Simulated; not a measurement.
**LaGe (Cmcm): other levels of theory at one geometry**

Task: rerun one cell of LaGe (Cmcm) with changes to the functional and spin–orbit coupling, and weigh what each level gives against its time.

Method: DFT at several levels, plane waves, PAW.

1 further run of the same task is left out (it didn't finish).

**1. The structure to begin with**

The structure is orthorhombic, space group Cmcm (No. 63). Conventional cell: a = 4.587 Å, b = 13.898 Å, c = 6.781 Å, α = 90.00°, β = 90.00°, γ = 90.00°. La (site symmetry m2m) has 8 Ge at 3.17 to 3.34 Å and 5 La at 3.63 to 3.90 Å as nearest neighbours. La (site symmetry m2m) has 6 Ge at 3.18 to 3.19 Å as nearest neighbours. Ge (site symmetry m) is surrounded by 2 Ge at 2.65 to 2.85 Å.

Coordinates:

```xyz
8
Lattice="2.2937 -6.9488 0.0000 2.2937 6.9488 0.0000 0.0000 0.0000 6.7806" Properties=species:S:1:pos:R:3 pbc="T T T"
La    2.2937   -6.2954    5.0854
La    2.2937    6.2954    1.6951
La    2.2937   -3.8117    1.6951
La    2.2937    3.8117    5.0854
Ge    2.2937   -1.3750    3.7602
Ge    2.2937    1.3750    0.3699
Ge    2.2937    1.3750    3.0203
Ge    2.2937   -1.3750    6.4106
```

An earlier run at PBE left this cell at 27.018 Å³/atom and 0.00 GPa (8×8×4 mesh), no gap.

Levels to run: PBE+SOC; r²SCAN; PBEsol; LDA. Hardware: 4 threads of Intel Xeon Platinum 8488C (Sapphire Rapids), shared host.

**2. PBE+SOC**

File input.yaml:

```yaml
crystal:
  lattice:
    - [2.2937089009, -6.9488191414, 0.0]
    - [2.2937089009, 6.9488191414, 0.0]
    - [0.0, 0.0, 6.780576957]
  atoms:
    - { symbol: La, position: [0.9529807071, 0.0470192929, 0.75] }
    - { symbol: La, position: [0.0470192929, 0.9529807071, 0.25] }
    - { symbol: La, position: [0.7742701269, 0.2257298731, 0.25] }
    - { symbol: La, position: [0.2257298731, 0.7742701269, 0.75] }
    - { symbol: Ge, position: [0.5989352571, 0.4010647429, 0.554559304] }
    - { symbol: Ge, position: [0.4010647429, 0.5989352571, 0.054559304] }
    - { symbol: Ge, position: [0.4010647429, 0.5989352571, 0.445440696] }
    - { symbol: Ge, position: [0.5989352571, 0.4010647429, 0.945440696] }
basis:
  ecutwfc: 420
  ecutrho_ratio: 4
kpoints:
  mp_grid: { grid: [8, 8, 4] }
hamiltonian:
  xc: pbe
scf:
  occupations: { method: gaussian, width: 0.05 }
output:
  forces: true
  stress: true
  eigenvalues: true
  populations: true
  hubbard: { sites: [{ species: La, l: f }] }
  dos: { projected: true, de: 0.02 }
  write_density: true
  write_potential: true
  elf: true
  volumetric_format: npy
magnetization:
  noncollinear: true
  spin_orbit: true
```

Started as:

```bash
dft run input.yaml --threads 4 --pin off --max-ram 8192MiB --backend cpu --events-out ev --progress --plain --runs-dir out
```

Further steps of the session: r²SCAN; PBEsol; LDA.

**Question.** What will these runs give? Wanted: for each run, pressure.

As calculated:

| level | mesh | gap on the mesh (eV) | pressure (GPa) | time |
| --- | --- | --- | --- | --- |
| PBE | 8×8×4 | metal | 0.0 | 62 s* |
| LDA | 8×8×4 | metal | -4.6 | 16 s |
| PBEsol | 8×8×4 | metal | -2.9 | 18 s |
| PBE+SOC | 8×8×4 | metal | 0.0 | 2.8 min* |
| r²SCAN | 8×8×4 | metal | -0.2 | 34 s |

Times are on 4 threads of Intel Xeon Platinum 8488C (Sapphire Rapids), shared host. * Includes bands or densities of states.

The pressure runs from -4.6 GPa (LDA) to 0.0 GPa (PBE); a negative pressure means that level wants a smaller cell, a positive one a larger cell. Every level gives a metal. Total energies of different levels have different zeros and can't be compared.
